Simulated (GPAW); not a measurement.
Here is a GPAW 26.7.0 calculation.

The input run.py:

```python
from ase.calculators.mixing import SumCalculator
from ase.filters import FrechetCellFilter
from ase.io import read, write
from ase.optimize import BFGS
from dftd3.ase import DFTD3
from gpaw import GPAW, PW, setup_paths

setup_paths.insert(0, '.')

atoms = read('Cu.xyz')

calc = GPAW(mode=PW(600),
            xc='PBEsol',
            kpts={'size': (8, 8, 8), 'gamma': True},
            occupations={'name': 'fermi-dirac', 'width': 0.05},
            nbands=14,
            convergence={'density': 1e-05, 'forces': 0.0001},
            maxiter=150,
            txt='gpaw.txt')
atoms.calc = SumCalculator([calc, DFTD3(method='pbesol', damping='d3bj')])
opt = BFGS(FrechetCellFilter(atoms), trajectory='relax.traj', logfile='-')
done = opt.run(fmax=0.02, steps=60)
calc.write('gs.gpw')
write('result.traj', atoms)
print('Converged:', done)
print('Cell:', atoms.cell.cellpar().round(4))
print('Volume:', round(atoms.get_volume(), 4))
print(atoms.get_scaled_positions().round(5))
```

File Cu.xyz:

```xyz
1
Lattice="-1.4539857600 1.4643106900 1.3739820400 1.4487133000 -1.4679854000 1.3723068300 1.4251542200 1.4391538600 -1.3778349000" Properties=species:S:1:pos:R:3 pbc="T T T"
Cu     0.0000000000      0.0000000000      0.0000000000
```

Potentials or basis: PAW data sets generated in the run's folder for this functional, pw.

Launch:

```sh
$ gpaw-setup -f PBEsol Cu
$ OMP_NUM_THREADS=1 python run.py
```

(1) What does it give for the dispersion energy per atom?

(2) What does it give for the relaxed volume?

(3) Estimate the relaxed cell.

(4) Predict the space group after relaxing (to 0.05 Å).

Answers

(1) -0.563 eV.

(2) 11.00 Å³/atom.

(3) a = 2.494 Å, b = 2.498 Å, c = 2.493 Å, α = 119.88°, β = 90.15°, γ = 119.95°.

(4) Fm-3m (No. 225).

Caveat: the k mesh is coarse (spacing up to 0.40 Å⁻¹), so the values aren't converged; with this Cu data set, volumes or pressures lay over 1.5 % or 2 GPa off other programs in two to four cells of ten; the real-space grid changes only in steps as the cell moves; pairwise dispersion overbinds metals, which lowers pressure and volume.

The PBEsol+D3(BJ) cell relaxation behind this took 11 min of wall time on one thread of Arm Neoverse V2. The host was shared with other jobs.
